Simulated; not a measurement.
TaCu3TeSe2S (Cm) from a database structure, relaxed with r2SCAN. Space group Cm (No. 8), monoclinic; a = 8.033 Å, b = 8.074 Å, c = 5.713 Å, β = 92.5° in the conventional setting, 23.14 Å³ an atom. Ta is surrounded by 1 S at 2.31 Å and 2 Se at 2.44 Å and 1 Te at 2.65 Å; Cu is surrounded by 1 S at 2.33 Å and 2 Se at 2.47 Å and 1 Te at 2.62 Å; Cu is surrounded by 1 S at 2.33 Å and 2 Se at 2.45–2.48 Å and 1 Te at 2.60 Å; Te is surrounded by 3 Cu at 2.60–2.62 Å and 1 Ta at 2.65 Å; Se is surrounded by 1 Ta at 2.44 Å and 3 Cu at 2.45–2.48 Å; S is surrounded by 1 Ta at 2.31 Å and 3 Cu at 2.33 Å.

```cif
data_structure
_symmetry_space_group_name_H-M 'Cm'
_symmetry_Int_Tables_number 8
_cell_length_a 8.0332
_cell_length_b 8.0738
_cell_length_c 5.7126
_cell_angle_alpha 90.000
_cell_angle_beta 92.475
_cell_angle_gamma 90.000
_cell_volume 370.16
loop_
_atom_site_label
_atom_site_type_symbol
_atom_site_symmetry_multiplicity
_atom_site_Wyckoff_symbol
_atom_site_fract_x
_atom_site_fract_y
_atom_site_fract_z
_atom_site_occupancy
Ta1 Ta 2 a 0.00150 0.00000 0.00272 1
Cu1 Cu 2 a 0.00957 0.00000 0.50445 1
Cu2 Cu 4 b 0.25391 0.75678 0.99770 1
Te1 Te 2 a 0.72995 0.00000 0.72327 1
Se1 Se 4 b 0.50903 0.74667 0.24845 1
S1 S 2 a 0.23309 0.00000 0.77727 1
```

4 runs of a PAW code on this cell differ in the functional (and in the settings that go with it). Levels are in eV from each run's valence top; v1 is the last filled band, c1 the first empty one.

Run A, mean stress 0.0 GPa (compression positive):
```
point     v5     v3     v1    c1    c2    c3
    Γ  -1.52  -0.51  -0.36  1.91  1.94  2.09
    A  -1.50  -1.27  -0.58  1.63  2.15  2.46
   I₂  -1.72  -0.21   0.00  2.24  2.30  2.80
```

Run B, mean stress +0.8 GPa (compression positive):
```
point     v5     v3     v1    c1    c2    c3
    Γ  -1.84  -0.80  -0.53  3.15  3.19  3.40
    A  -2.03  -1.81  -0.76  2.92  3.43  3.78
   I₂  -2.16  -0.36   0.00  3.61  3.68  4.19
```

Run C, mean stress +1.9 GPa (compression positive):
```
point     v5     v3     v1    c1    c2    c3
    Γ  -1.49  -0.52  -0.37  1.73  1.76  1.91
    A  -1.49  -1.27  -0.58  1.46  1.94  2.28
   I₂  -1.73  -0.21   0.00  2.08  2.14  2.53
```

Run D, mean stress +0.9 GPa (compression positive):
```
point     v5     v3     v1    c1    c2    c3
    Γ  -1.81  -0.78  -0.51  2.47  2.51  2.71
    A  -1.97  -1.76  -0.74  2.23  2.75  3.08
   I₂  -2.11  -0.34   0.00  2.91  2.98  3.49
```

Problem. Match the runs to PBE, r2SCAN, HSE06, PBE0.

Solution. A is r2SCAN, B is PBE0, C is PBE, D is HSE06. In order of the gap: PBE 1.44, r2SCAN 1.60, HSE06 2.20, PBE0 2.89 eV. The stress vanishes for r2SCAN, which relaxed the cell.

Calculated for a static, non-magnetic cell.

Spin-orbit coupling is left out, which matters wherever the heavy atoms make up the band edges.

The program warns that its thresholds are loose for a hybrid's stress.

The meshes of the hybrids are coarse, so their gaps aren't converged to the digits shown.

Wall-clock times with 8 atoms in the input: PBE band structure, 30 s; r2SCAN single point, 38 s; PBE relaxation, 66 s; r2SCAN relaxation, 3 min; PBE0 single point, 8.6 min; HSE06 single point, 8.8 min. They ran on 4 threads of Arm Neoverse V1. Launch command: `dft run input.yaml --threads 4 --pin off --max-ram 5529MiB --backend cpu --events-out ev --progress --plain --runs-dir out`. The times give a sense of scale, and aren't a controlled comparison. The hosts were shared with other jobs. The program was a development build.
